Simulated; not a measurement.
**How much do the gradients of Ba₃Ga₂S₆ depend on the method?**

Cell: a refined structure from the COD, ions relaxed with PBE at fixed cell.

Space group C2/c (No. 15); a = 9.0890, b = 14.4770, c = 9.0280 Å, β = 91.81°.

| site | Wyckoff | site symmetry | x | y | z |
| --- | --- | --- | --- | --- | --- |
| Ba1 | 8f | 1 | 0.4049 | 0.8617 | 0.4917 |
| Ba5 | 4e | 2 | 0.5000 | 0.5357 | 0.2500 |
| Ga | 8f | 1 | 0.8176 | 0.1624 | 0.9303 |
| S11 | 8f | 1 | 0.5631 | 0.6412 | 0.9580 |
| S15 | 8f | 1 | 0.3207 | 0.9524 | 0.1694 |
| S19 | 8f | 1 | 0.7230 | 0.8082 | 0.6686 |

One atom of each set is listed; the run and its k-mesh use a cell of 22 atoms with edges of 8.55, 8.55, 9.03 Å.

First run. Method: Kohn–Sham DFT, PBE, plane waves and PAW, scalar-relativistic, 420 eV cutoff, Γ-centred 4×4×3 k-points, Fermi–Dirac smearing 0.02 eV.

```csv
site,V_zz (10²¹ V/m²),η
Ba1,7.01,0.41
Ba5,7.98,0.82
Ga,5.34,0.84
S11,10.31,0.27
S15,10.44,0.03
S19,-8.62,0.25
```

Second run. The same atoms and settings, except that the functional is r2SCAN and the cutoff is 500 eV.

Task: Given the first result, estimate the second.

Result: 

| site | V_zz | η | change of V_zz |
| --- | --- | --- | --- |
| Ba1 | 7.39 | 0.38 | +0.38 |
| Ba5 | 8.28 | 0.81 | +0.30 |
| Ga | 5.57 | 0.84 | +0.23 |
| S11 | 10.24 | 0.27 | -0.07 |
| S15 | 10.43 | 0.04 | -0.01 |
| S19 | -8.34 | 0.27 | +0.28 |

The largest change of V_zz is on Ba1, from 7.01 to 7.39. In per cent, |V_zz| changes by +4 to +6 on Ba, +4 on Ga, -3 to 0 on S (all sites that start above 0.5).

Without spin–orbit coupling (the program notes it for Ba) the gradients can shift by some per cent, and by up to a factor of two, as the program warns.
For the second run: The largest force is 0.3 eV/Å, so the atoms aren't at the calculated equilibrium and relaxing them would move these values.

Run times: of two timed runs behind this (inputs of 22 atoms), the shorter took 3.9 min of wall time and the longer 4.4 min, on one thread of Arm Neoverse V2. Launch command: `dft run input.yaml --threads 1 --pin off --max-ram 3072MiB --backend cpu --events-out ev --progress --plain --runs-dir out`. The hosts were shared with other jobs. The program was a development build.
